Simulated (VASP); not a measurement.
Set up this calculation in VASP 6.6.1, as the native input.

* Task: band structure
* Functional: revPBE
* Potentials or basis: VASP PAW PBE potentials, release 64 (Ir, Ca_sv, Si)
* Cutoff: 520 eV
* k mesh: 7 × 7 × 7
* Occupations: fermi-dirac, width 0.05 eV
* Spin: no spin polarisation
* Further INCAR settings: ALGO = Normal; EDIFF = 1e-06; NBANDS = 24

CaSi3Ir:

```
Ir Ca Si
1.0
    -2.09450    2.09450    4.94328
     2.09450   -2.09450    4.94328
     2.09450    2.09450   -4.94328
Ir Ca Si
1 1 3
Direct
  0.64712 0.64712 0.00000
  0.99997 0.99997 0.00000
  0.75904 0.25904 0.50000
  0.25904 0.75904 0.50000
  0.40895 0.40895 0.00000
```

The cell is a database's computed one.

These files were run (other wordings do the same):

POSCAR

```
CaSi3Ir
1.0
   -2.0945033000      2.0945033000      4.9432824400
    2.0945033000     -2.0945033000      4.9432824400
    2.0945033000      2.0945033000     -4.9432824400
Ir Ca Si
1 1 3
Direct
    0.6471182400      0.6471182400      0.0000000000
    0.9999746500      0.9999746500      0.0000000000
    0.7590425900      0.2590425900      0.5000000000
    0.2590425900      0.7590425900      0.5000000000
    0.4089519400      0.4089519400      0.0000000000
```

INCAR.step1

```
SYSTEM = CaSi3Ir
ALGO     = Normal         ! electronic algorithm
EDIFF    = 1E-6           ! SCF threshold, eV
ENCUT    = 520            ! plane-wave cutoff, eV
GGA      = RE             ! functional
ISIF     = 2              ! what is computed and relaxed
ISMEAR   = -1             ! smearing method
LASPH    = .True.         ! aspherical terms in the spheres
LCHARG   = .True.         ! write CHGCAR
LMAXMIX  = 4              ! l up to which the mixer works
LREAL    = .False.        ! projectors in reciprocal space
LWAVE    = .False.        ! write WAVECAR
NBANDS   = 24             ! bands
NELM     = 60             ! most SCF steps
PREC     = Accurate       ! precision mode
SIGMA    = 0.05           ! smearing width, eV
```

KPOINTS.step1

```
k-points
0
Gamma
  7 7 7
  0 0 0
```

INCAR.step2

```
SYSTEM = CaSi3Ir
ALGO     = Normal         ! electronic algorithm
EDIFF    = 1E-6           ! SCF threshold, eV
ENCUT    = 520            ! plane-wave cutoff, eV
GGA      = RE             ! functional
ICHARG   = 11             ! starting density
ISIF     = 2              ! what is computed and relaxed
ISMEAR   = 0              ! smearing method
LASPH    = .True.         ! aspherical terms in the spheres
LCHARG   = .False.        ! write CHGCAR
LMAXMIX  = 4              ! l up to which the mixer works
LREAL    = .False.        ! projectors in reciprocal space
LWAVE    = .False.        ! write WAVECAR
NBANDS   = 24             ! bands
NELM     = 60             ! most SCF steps
PREC     = Accurate       ! precision mode
SIGMA    = 0.05           ! smearing width, eV
```

KPOINTS.step2

```
path GXYSGZS1NPY1Z,XP
10
line-mode
reciprocal
 0.0000000000  0.0000000000  0.0000000000  G
 0.0000000000  0.0000000000  0.5000000000  X

 0.0000000000  0.0000000000  0.5000000000  X
-0.0897638047  0.0897638047  0.5000000000  Y

-0.0897638047  0.0897638047  0.5000000000  Y
-0.2948819023  0.2948819023  0.2948819023  S

-0.2948819023  0.2948819023  0.2948819023  S
 0.0000000000  0.0000000000  0.0000000000  G

 0.0000000000  0.0000000000  0.0000000000  G
 0.5000000000  0.5000000000 -0.5000000000  Z

 0.5000000000  0.5000000000 -0.5000000000  Z
 0.2948819023  0.7051180977 -0.2948819023  S1

 0.2948819023  0.7051180977 -0.2948819023  S1
 0.0000000000  0.5000000000  0.0000000000  N

 0.0000000000  0.5000000000  0.0000000000  N
 0.2500000000  0.2500000000  0.2500000000  P

 0.2500000000  0.2500000000  0.2500000000  P
 0.5000000000  0.5000000000 -0.0897638047  Y1

 0.5000000000  0.5000000000 -0.0897638047  Y1
 0.5000000000  0.5000000000 -0.5000000000  Z

 0.0000000000  0.0000000000  0.5000000000  X
 0.2500000000  0.2500000000  0.2500000000  P
```

Potentials or basis: VASP PAW PBE potentials, release 64 (Ir, Ca_sv, Si).

Run with:

```bash
$ cat potpaw_PBE.64/Ir/POTCAR potpaw_PBE.64/Ca_sv/POTCAR potpaw_PBE.64/Si/POTCAR > POTCAR
$ cp INCAR.step1 INCAR
$ cp KPOINTS.step1 KPOINTS
$ mpirun -np 1 vasp_std > vasp.out
$ cp INCAR.step2 INCAR
$ cp KPOINTS.step2 KPOINTS
$ mpirun -np 1 vasp_std > vasp.out
```

Results of the run:

The band gap along the path is none (metal or under the smearing width).

Caveat: the log is that of the step along the path at fixed density, whose energy, stress, charges and moments have no meaning; spin-orbit coupling is left out, which moves the levels of the heavy elements.

It took 4.7 min on 1 thread of AMD EPYC 9R45 (Zen 5), on a shared host, peak memory 0.44 GiB.
